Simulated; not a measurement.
BN: H interstitial

These are results of DFT PBE, scalar-relativistic, plane waves, PAW, not measurements. Settings: 420 eV cutoff, 5×5×3 k-mesh, Gaussian smearing of 0.01 eV, collinear spin in charge 0 alone.

Host crystal, relaxed:

```xyz
4
Lattice="2.5122 0.0000 0.0000 -1.2561 2.1756 0.0000 0.0000 0.0000 8.3432" Properties=species:S:1:pos:R:3 pbc="T T T"
B     0.0000    1.4504    2.0858
B     1.2561    0.7252    6.2574
N     0.0000    1.4504    6.2574
N     1.2561    0.7252    2.0858
```

Supercell of 16 atoms, rows in host cell vectors: 2 2 0; 0 -2 0; 0 0 -1. Atoms relax at the host's cell, keeping the symmetry that the supercell leaves at the site. The cell is small, so energies carry finite-size errors of tenths of an eV. The host's Kohn–Sham gap is 4.40 eV. Atoms are taken from and returned to the elements' standard states. Charged cells are corrected for image charges with the computed static dielectric tensor (mean 4.4) and aligned with the host's potential at far atoms (alignment terms reach 0.30 eV). No band-filling term is added, and the Fermi level counts from the host's valence band top.

Defect: H interstitial set at (0.000, 0.000, 0.000) of the host cell. In charge +1 some atom moved by up to 0.5 Å, so the relaxed defect can differ in kind from the start. Before relaxation its nearest neighbours are 6 B at 2.54 Å, 6 N at 2.54 Å.

```json
{"charge": "+1", "E_f at the valence band top (eV)": "2.53", "over the neutral state (eV)": "0.12", "moment (μB)": "0.00", "largest move (Å)": "0.51", "atoms near the site": "6 N at 2.15 Å, 6 B at 2.21 Å"}
{"charge": "0", "E_f at the valence band top (eV)": "2.41", "over the neutral state (eV)": "0.00", "moment (μB)": "1.00", "largest move (Å)": "0.30", "atoms near the site": "6 B at 2.79 Å, 6 N at 2.79 Å"}
{"charge": "-1", "E_f at the valence band top (eV)": "5.05", "over the neutral state (eV)": "2.64", "moment (μB)": "0.00", "largest move (Å)": "0.38", "atoms near the site": "6 B at 2.78 Å, 6 N at 2.86 Å"}
```

Among the charges computed the stable one is 0 at the valence band top, changing to -1 at 2.64 eV. Other sites of the defect weren't tried.

Time and hardware: 7 of the runs behind this (inputs of 2 to 17 atoms) took 0.82 to 30 s of wall time each (median 4.1 s), on 1 to 8 threads of Arm Neoverse V2 or Intel Xeon at 2.7 GHz (where recorded). Among them: PBE single point (16 atoms), 1.2 s on 4 threads; PBE relaxation (3 runs, 17 atoms), 18 to 30 s each on 4 threads. Launch command of the longest: `dft run input.yaml --threads 4 --pin off --max-ram 10240MiB --backend cpu --events-out ev --progress --plain --runs-dir out`. This isn't a like-for-like benchmark. Some machines were shared, so the times are rough. The program was a development build.
